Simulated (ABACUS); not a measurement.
# CoO (Fm-3m) in ABACUS: a series of runs

Runs on CoO. Level: PBEsol. Tasks: equation of state.

Everything below comes from runs of ABACUS 3.10.1. Logs are shortened: lines on timing, memory, paths and dates and some standing lists are left out, and cuts for length are marked.

## 1. The structure

Symmetry: Fm-3m, No. 225, cubic system. The conventional cell has a = 4.263 Å, b = 4.263 Å, c = 4.263 Å, α = 90.00°, β = 90.00°, γ = 90.00°. Co (site symmetry m-3m) has 6 O at 2.13 Å as nearest neighbours. O (site symmetry m-3m) is surrounded by 6 Co at 2.13 Å.

## 2. Equation of state, PBEsol, collinear spin, ferromagnetic start, 9.10 Å³/atom (volume scaled by 0.94)

The input, INPUT:

```
INPUT_PARAMETERS
suffix              CoO
calculation         scf
basis_type          pw
pseudo_dir          ./
symmetry            1
dft_functional      pbesol
ecutwfc             97
pseudo_rcut         7
nspin               2
nbands              17
ks_solver           dav
smearing_method     fd
smearing_sigma      0.00367493
scf_thr             1e-08
scf_nmax            100
mixing_type         broyden
mixing_beta         0.4
cal_force           1
cal_stress          1
kpar                4
```

The input, STRU:

```
ATOMIC_SPECIES
Co 58.9332 Co_ONCV_PBE-1.2.upf
O 15.9990 O_ONCV_PBE-1.2.upf

LATTICE_CONSTANT
1.8897261246

LATTICE_VECTORS
0.0000000000 2.0879877907 2.0879877907
2.0879877907 0.0000000000 2.0879877907
2.0879877907 2.0879877907 0.0000000000

ATOMIC_POSITIONS
Cartesian

Co
0.0
1
0.0000000000 0.0000000000 0.0000000000 1 1 1 mag 2

O
0.0
1
2.0879877907 2.0879877907 2.0879877907 1 1 1 mag 0
```

The input, KPT:

```
K_POINTS
0
Gamma
8 8 8 0 0 0
```

Potentials or basis: SG15 ONCV 1.2 PBE, plane waves.

Run with:

```sh
$ OMP_NUM_THREADS=1 mpirun -np 4 abacus > log
```

running log:

```text
ABACUS v3.10.1

               Atomic-orbital Based Ab-initio Computation at UStc

 ------------------------------------------------------------------------------------

 READING GENERAL INFORMATION
                           global_out_dir = OUT.CoO/
                           global_in_card = INPUT
                               pseudo_dir = ./
                              orbital_dir =
                                    DSIZE = 4
                                    GSIZE = 1

 READING UNITCELL INFORMATION
                                    ntype = 2
                  lattice constant (Bohr) = 1.88973
              lattice constant (Angstrom) = 1

 READING ATOM TYPE 1
                               atom label = Co
                      L=0, number of zeta = 1
                      L=1, number of zeta = 1
                      L=2, number of zeta = 1
             number of atom for this type = 1
               magnetization of element 1 = 2

 READING ATOM TYPE 2
                               atom label = O
                      L=0, number of zeta = 1
                      L=1, number of zeta = 1
                      L=2, number of zeta = 1
             number of atom for this type = 1
               magnetization of element 2 = 0

                        TOTAL ATOM NUMBER = 2
CARTESIAN COORDINATES ( UNIT =       1.889726124600 Bohr ).
    atom                   x                   y                   z     mag                  vx                  vy                  vz
tauc_Co1            0.0000000000        0.0000000000        0.0000000000  2.0000        0.0000000000        0.0000000000        0.0000000000
tauc_O1            2.0879877907        2.0879877907        2.0879877907  0.0000        0.0000000000        0.0000000000        0.0000000000

                          Volume (Bohr^3) = 122.86
                             Volume (A^3) = 18.2059

 Lattice vectors: (Cartesian coordinate: in unit of a_0)
                   +0            +2.08799            +2.08799
             +2.08799                  +0            +2.08799
             +2.08799            +2.08799                  +0
 Reciprocal vectors: (Cartesian coordinate: in unit of 2 pi/a_0)
            -0.239465           +0.239465           +0.239465
            +0.239465           -0.239465           +0.239465
            +0.239465           +0.239465           -0.239465
 The esolver type has been set to : ksdft_pw

                PAO radial cut off (Bohr) = 7

 Read in pseudopotential file is Co_ONCV_PBE-1.2.upf
                     pseudopotential type = NC
          exchange-correlation functional = PBE
                 nonlocal core correction = 0
                        valence electrons = 17
                                     lmax = 2
                           number of zeta = 0
                     number of projectors = 6
                           L of projector = 0
                           L of projector = 0
[... 175 lines left out ...]
 Co non-local projectors:
 projector 1 L=0
 projector 2 L=0
 projector 3 L=1
 projector 4 L=1
 projector 5 L=2
 projector 6 L=2
 O non-local projectors:
 projector 1 L=0
 projector 2 L=0
 projector 3 L=1
 projector 4 L=1
      TOTAL NUMBER OF NONLOCAL PROJECTORS = 26

 Init Non-Local PseudoPotential table :
 Init Non-Local-Pseudopotential done.

                                     npwx = 2006

 -------------------------------------------
 SELF-CONSISTENT
 -------------------------------------------
                                 init_chg = atomic

 PW ALGORITHM --------------- ION=   1  ELEC=   1--------------------------------
 Notice: Threshold on eigenvalues was too large.
 hsover_error=0.23 > DRHO=0.168255
 Origin diag ethr = 0.01
 New diag ethr = 0.000731544
          total magnetism (Bohr mag/cell) = 2.31168
       absolute magnetism (Bohr mag/cell) = 2.31173
                        nelec for spin up = 12.6558
                      nelec for spin down = 10.3442

 Density error is 0.167112576533
                          Error Threshold = 0.000731544499553
----------------------------------------------------------
     Energy           Rydberg                 eV
----------------------------------------------------------
 E_KohnSham     -302.4433567296      -4114.9529737695
 E_Harris       -303.2847257327      -4126.4003863314
 E_Fermi        1.1639267059         15.8360352552
----------------------------------------------------------
[... 135 lines left out ...]
 Density error is 2.83614705288e-09
                          Error Threshold = 1.74554801086e-10
----------------------------------------------------------
     Energy           Rydberg                 eV
----------------------------------------------------------
 E_KohnSham     -302.4906730975      -4115.5967459819
 E_KS(sigma->0) -302.4895417551      -4115.5813532783
 E_Harris       -302.4901515993      -4115.5896506340
 E_band         -19.3710824726       -263.5570980556
 E_one_elec     -127.9898218161      -1741.3908627031
 E_Hartree      76.7327152498        1044.0021504089
 E_xc           -34.2387803377       -465.8425051634
 E_Ewald        -216.9925235087      -2952.3347431171
 E_entropy(-TS) -0.0022626849        -0.0307854072
 E_descf        0.0000000000         0.0000000000
 E_exx          0.0000000000         0.0000000000
 E_Fermi        1.1718021595         15.9431862975
----------------------------------------------------------

 charge density convergence is achieved
 final etot is -4115.596746 eV
 EFERMI = 15.943186297 eV

 STATE ENERGY(eV) AND OCCUPATIONS    NSPIN == 2
SPIN UP :
 1/8 kpoint (Cartesian) = 0.0000 0.0000 0.0000 (1989 pws)
       1       -80.7166     0.00195312
       2       -44.1056     0.00195312
       3       -44.1056     0.00195312
       4       -44.1056     0.00195312
       5       -4.96246     0.00195312
       6        12.4185     0.00195312
[... 9 lines left out ...]
      16        34.2731        0.00000
[... 82 lines left out ...]
       4       -44.1083      0.0117188
       5       -4.72913      0.0117188
       6        10.2725      0.0117188
[... 9 lines left out ...]
      16        33.0568        0.00000
      17        33.0568        0.00000

[... levels at 10 further k points ...]

------------------------------------------------------------------------------------------
 TOTAL-FORCE (eV/Angstrom)
------------------------------------------------------------------------------------------
                       Co1         0.0000000000         0.0000000000         0.0000000000
                        O1         0.0000000000         0.0000000000         0.0000000000
------------------------------------------------------------------------------------------

----------------------------------------------------------------
 TOTAL-STRESS (KBAR)
----------------------------------------------------------------
         6.0155871162         0.0000000000        -0.0000000000
         0.0000000000         6.0155871162        -0.0000000000
         0.0000000000        -0.0000000000         6.0155871162
----------------------------------------------------------------
 TOTAL-PRESSURE: 6.015587 KBAR

 --------------------------------------------
 !FINAL_ETOT_IS -4115.5967459818793941 eV
 --------------------------------------------
```

stdout:

```text
ABACUS v3.10.1

               Atomic-orbital Based Ab-initio Computation at UStc

 dft_functional readin is: pbesol
 dft_functional in pseudopot file is: PBE
[... 41 lines left out ...]
 DA10     2.85e+00   2.86e+00  -4.11559675e+03  -1.21479377e-07   2.8361e-09   0.90
----------------------------------------------------------------
 TOTAL-STRESS (KBAR)
----------------------------------------------------------------
         6.0155871162         0.0000000000        -0.0000000000
         0.0000000000         6.0155871162        -0.0000000000
         0.0000000000        -0.0000000000         6.0155871162
----------------------------------------------------------------
 TOTAL-PRESSURE: 6.015587 KBAR
```

Wall time 11 s (4 MPI ranks of Intel Xeon Platinum 8559C (Emerald Rapids), shared host); peak memory 0.32 GiB.

What came out:

- Free energy: -4115.5967 eV
- Pressure: 0.6 GPa
- Band gap on the k mesh: none (metal or under the smearing width)
- Net moment: 2.85 μB per cell
- Absolute moment: 2.86 μB per cell

Caveat: the potentials were made for another functional, which shifts forces and pressure; a cell with one magnetic atom can't hold antiferromagnetic order, which such compounds often take; semilocal functionals often make such compounds metallic where correlation or magnetic order opens a gap, which also shifts bond lengths.

## 3. Equation of state, PBEsol, collinear spin, ferromagnetic start, 9.49 Å³/atom (volume scaled by 0.98)

INPUT is that of step 2.

The input, STRU:

```
ATOMIC_SPECIES
Co 58.9332 Co_ONCV_PBE-1.2.upf
O 15.9990 O_ONCV_PBE-1.2.upf

LATTICE_CONSTANT
1.8897261246

LATTICE_VECTORS
0.0000000000 2.1171941998 2.1171941998
2.1171941998 0.0000000000 2.1171941998
2.1171941998 2.1171941998 0.0000000000

ATOMIC_POSITIONS
Cartesian

Co
0.0
1
0.0000000000 0.0000000000 0.0000000000 1 1 1 mag 2

O
0.0
1
2.1171941998 2.1171941998 2.1171941998 1 1 1 mag 0
```

KPT is that of step 2.

Potentials or basis: SG15 ONCV 1.2 PBE, plane waves.

Run with:

```sh
$ OMP_NUM_THREADS=1 mpirun -np 4 abacus > log
```

It took 10 s on 4 MPI ranks of Intel Xeon Platinum 8559C (Emerald Rapids), shared host; peak memory 0.32 GiB.

The run converged. Its results:

```yaml
Free_energy: -4115.5812 eV
Pressure: -6.8 GPa
Band_gap_on_the_k_mesh: none (metal or under the smearing width)
Net_moment: 2.94 μB per cell
Absolute_moment: 2.96 μB per cell
```

Caveat: the potentials were made for another functional, which shifts forces and pressure; a cell with one magnetic atom can't hold antiferromagnetic order, which such compounds often take; semilocal functionals often make such compounds metallic where correlation or magnetic order opens a gap, which also shifts bond lengths.

## 4. Equation of state, PBEsol, collinear spin, ferromagnetic start, 9.88 Å³/atom (volume scaled by 1.02)

INPUT is that of step 3.

The input, STRU:

```
ATOMIC_SPECIES
Co 58.9332 Co_ONCV_PBE-1.2.upf
O 15.9990 O_ONCV_PBE-1.2.upf

LATTICE_CONSTANT
1.8897261246

LATTICE_VECTORS
0.0000000000 2.1456163054 2.1456163054
2.1456163054 0.0000000000 2.1456163054
2.1456163054 2.1456163054 0.0000000000

ATOMIC_POSITIONS
Cartesian

Co
0.0
1
0.0000000000 0.0000000000 0.0000000000 1 1 1 mag 2

O
0.0
1
2.1456163054 2.1456163054 2.1456163054 1 1 1 mag 0
```

KPT is that of step 3.

Run with:

```sh
$ OMP_NUM_THREADS=1 mpirun -np 4 abacus > log
```

Run time: 10 s. Hardware: 4 MPI ranks of Intel Xeon Platinum 8559C (Emerald Rapids), shared host; peak memory 0.32 GiB.

Results (log left out):

```yaml
Free_energy: -4115.5333 eV
Pressure: -13.0 GPa
Band_gap_on_the_k_mesh: none (metal or under the smearing width)
Net_moment: 2.99 μB per cell
Absolute_moment: 3.01 μB per cell
```

Caveat: the potentials were made for another functional, which shifts forces and pressure; a cell with one magnetic atom can't hold antiferromagnetic order, which such compounds often take; semilocal functionals often make such compounds metallic where correlation or magnetic order opens a gap, which also shifts bond lengths.

## 5. Equation of state, PBEsol, collinear spin, ferromagnetic start, 10.27 Å³/atom (volume scaled by 1.06)

INPUT is that of step 4.

The input, STRU:

```
ATOMIC_SPECIES
Co 58.9332 Co_ONCV_PBE-1.2.upf
O 15.9990 O_ONCV_PBE-1.2.upf

LATTICE_CONSTANT
1.8897261246

LATTICE_VECTORS
0.0000000000 2.1733047310 2.1733047310
2.1733047310 0.0000000000 2.1733047310
2.1733047310 2.1733047310 0.0000000000

ATOMIC_POSITIONS
Cartesian

Co
0.0
1
0.0000000000 0.0000000000 0.0000000000 1 1 1 mag 2

O
0.0
1
2.1733047310 2.1733047310 2.1733047310 1 1 1 mag 0
```

KPT is that of step 4.

Run with:

```sh
$ OMP_NUM_THREADS=1 mpirun -np 4 abacus > log
```

Run time: 14 s. Hardware: 4 MPI ranks of Intel Xeon Platinum 8559C (Emerald Rapids), shared host; peak memory 0.36 GiB.

The run converged. Its results:

- Free energy: -4115.4575 eV
- Pressure: -18.3 GPa
- Band gap on the k mesh: none (metal or under the smearing width)
- Net moment: 3.00 μB per cell
- Absolute moment: 3.02 μB per cell

Caveat: the potentials were made for another functional, which shifts forces and pressure; a cell with one magnetic atom can't hold antiferromagnetic order, which such compounds often take; semilocal functionals often make such compounds metallic where correlation or magnetic order opens a gap, which also shifts bond lengths.

## 6. Equation of state, PBEsol, collinear spin, ferromagnetic start

Potentials or basis: SG15 ONCV 1.2 PBE, plane waves.

This step only gathers the single runs of the series.

Results:

* Equilibrium volume: 9.13 Å³/atom (rough: see the caveat)
* Bulk modulus: 181 GPa (rough)

Energy against volume, from the lowest point:
| volume (Å³/atom) | energy (meV/atom) |
| --- | --- |
| 9.103 | 0.00 |
| 9.490 | 7.76 |
| 9.878 | 31.72 |
| 10.265 | 69.61 |

Caveat: the fit is doubtful: noisy points or a state that changes with volume; the minimum lies near or beyond the end of the volumes run; the potentials were made for another functional, which shifts forces and pressure.

## 7. For comparison

An earlier run on the cell as given: functional PBEsol; potentials or basis PseudoDojo NC SR 0.4.1 PBEsol standard; cutoff 1320 eV; density cutoff 5279 eV; basis plane waves; k mesh 11 × 11 × 11; occupations fermi-dirac, width 0.05 eV; collinear spin, ferromagnetic start; starting moments [2.0, 0.0] μB.

- Pressure: -11.1 GPa
- Band gap on the k mesh: none (metal or under the smearing width)
- Net moment: 2.98 μB per cell
- Absolute moment: 3.00 μB per cell
